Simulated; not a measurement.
**Levels of theory for MgZnO2 (R-3m)**

All numbers come from an electronic-structure code. Calculated for a static, non-magnetic cell.

Structure: a 4-atom cell of MgZnO2 (R-3m) from a materials database, at its r2SCAN minimum. It is trigonal, R-3m (No. 166); conventional cell a = 3.001 Å, c = 14.625 Å, 9.50 Å³ an atom. Mg has 6 O at 2.10 Å; Zn has 6 O at 2.14 Å; O has 3 Mg at 2.10 Å and 3 Zn at 2.14 Å.

```cif
data_structure
_symmetry_space_group_name_H-M 'P 1'
_symmetry_Int_Tables_number 1
_cell_length_a 5.1737
_cell_length_b 5.1737
_cell_length_c 5.1737
_cell_angle_alpha 33.716
_cell_angle_beta 33.716
_cell_angle_gamma 33.716
_cell_volume 38.01
loop_
_atom_site_label
_atom_site_type_symbol
_atom_site_fract_x
_atom_site_fract_y
_atom_site_fract_z
_atom_site_occupancy
Mg1 Mg 0.00000 0.00000 0.00000 1
Zn1 Zn 0.50000 0.50000 0.50000 1
O1 O 0.25225 0.25225 0.25225 1
O2 O 0.74775 0.74775 0.74775 1
```

Gaps on the r2SCAN cell, each the least over its mesh and the special points:
```tsv
level	k mesh	gap (eV)	kind	edges	least direct gap (eV)	rough cost
LDA	10×10×10	2.63	indirect	T → Γ	2.96	5 core-seconds
PBE	10×10×10	2.68	indirect	T → Γ	3.00	7 core-seconds
r2SCAN	10×10×10	3.38	indirect	T → Γ	3.72	12 core-seconds
HSE06	6×6×6	4.47	indirect	T → Γ	4.84	2.3 core-minutes
DDH-PBE0	6×6×6	5.17	indirect	T → Γ	5.55	2.9 core-minutes
PBE0	6×6×6	5.19	indirect	T → Γ	5.57	2.2 core-minutes
r2SCAN0	6×6×6	5.71	indirect	T → Γ	6.09	3 core-minutes
Hartree-Fock	6×6×6	13.76	indirect	T → Γ	14.17	2.5 core-minutes
```
PBE: smearing of 0.02 eV; the others have fixed occupations.
Wave cutoffs: 420 eV, 500 eV (r2SCAN, r2SCAN0).
Costs come from shared machines and give only the order; PBE's includes the band path. The runs had 2 threads of Arm Neoverse V2 (shared host).

HSE06 gives an indirect gap of 4.47 eV, from T to Γ; the least direct gap is 4.84 eV at Γ.

r2SCAN covers 39 % of the step from PBE to HSE06, while HSE06 needs about 12 times r2SCAN's cost (on a coarser mesh). Among these functionals the gap stays indirect.

r2SCAN (ground state on 8×8×8): The electronic dielectric tensor ε∞ is 3.73 along x and y, 3.67 along z. Born charges, averaged over directions: Mg +2.12, Zn +2.23, O -2.17 e. PBE (ground state on 8×8×8): ε∞: 4.06 along x and y, 3.99 along z. Born charges, averaged over directions: Mg +2.13, Zn +2.23, O -2.18 e.

On the PBEsol cell (a = 3.006 Å, c = 14.609 Å), with PBEsol: All optical modes at Γ are real, from 162 to 533 cm⁻¹ without the longitudinal term; this says nothing of other wave vectors. With the long-range field the highest mode reaches 629 cm⁻¹. The electronic dielectric tensor ε∞ is 4.13 along x and y, 4.05 along z. With the ions relaxed, ε⁰ is 17.9 along x and y, 15.1 along z. Born charges, averaged over directions: Mg +2.13, Zn +2.23, O -2.18 e.
